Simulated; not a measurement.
Wanted: the native input for a run.

```
Task                : single point
Functional          : PBE
Potentials or basis : built-in PAW
Cutoff              : 420 eV (not typed: the program's choice for these potentials)
k mesh              : 7 × 7 × 7
Occupations         : fermi-dirac, width 0.05 eV
Spin                : collinear spin, ferromagnetic start
Starting moments    : [0.0, 0.0, 0.0, 1.0] μB
```

Crystal: NiPt3.

```xyz
4
Lattice="3.8550 0.0000 0.0000 0.0000 3.8550 0.0000 0.0000 0.0000 3.8550" Properties=species:S:1:pos:R:3 pbc="T T T"
Pt    1.9275    1.9275    0.0000
Pt    1.9275    0.0000    1.9275
Pt    0.0000    1.9275    1.9275
Ni    0.0000    0.0000    0.0000
```

The cell comes from a database or a generator and needn't be the stable form of this composition.

One way to write it, as run:

input.yaml

```yaml
crystal:
  lattice:
    - [3.8550366, 0.0, 0.0]
    - [0.0, 3.8550366, 0.0]
    - [0.0, 0.0, 3.8550366]
  atoms:
    - { symbol: Pt, position: [0.5, 0.5, 0.0] }
    - { symbol: Pt, position: [0.5, 0.0, 0.5] }
    - { symbol: Pt, position: [0.0, 0.5, 0.5] }
    - { symbol: Ni, position: [0.0, 0.0, 0.0], spin: 1.0 }
hamiltonian:
  xc: pbe
  pseudopotentials: { kind: paw }
magnetization:
  spin_polarized: true
kpoints:
  mp_grid: { grid: [7, 7, 7] }
scf:
  occupations: { method: fermi_dirac, width: 0.05 }
output:
  forces: true
  stress: true
  eigenvalues: true
  write_density: true
  write_potential: true
  elf: true
  volumetric_format: npy
```

Potentials or basis: built-in PAW.

Command:

```sh
$ dft run input.yaml --threads 2 --pin off --max-ram 5120MiB --backend cpu --events-out ev --progress --plain --runs-dir out
```

It gave:

```yaml
Pressure: 4.1 GPa
Band_gap_on_the_k_mesh: none (metal or under the smearing width)
Net_moment: 0.91 μB per cell
Absolute_moment: 1.02 μB per cell
Site_moments: Pt +0.11; Ni +0.64 μB
```

Wall time 5.8 s on 2 threads of Arm Neoverse V1, on a shared host, peak memory 0.4 GiB.
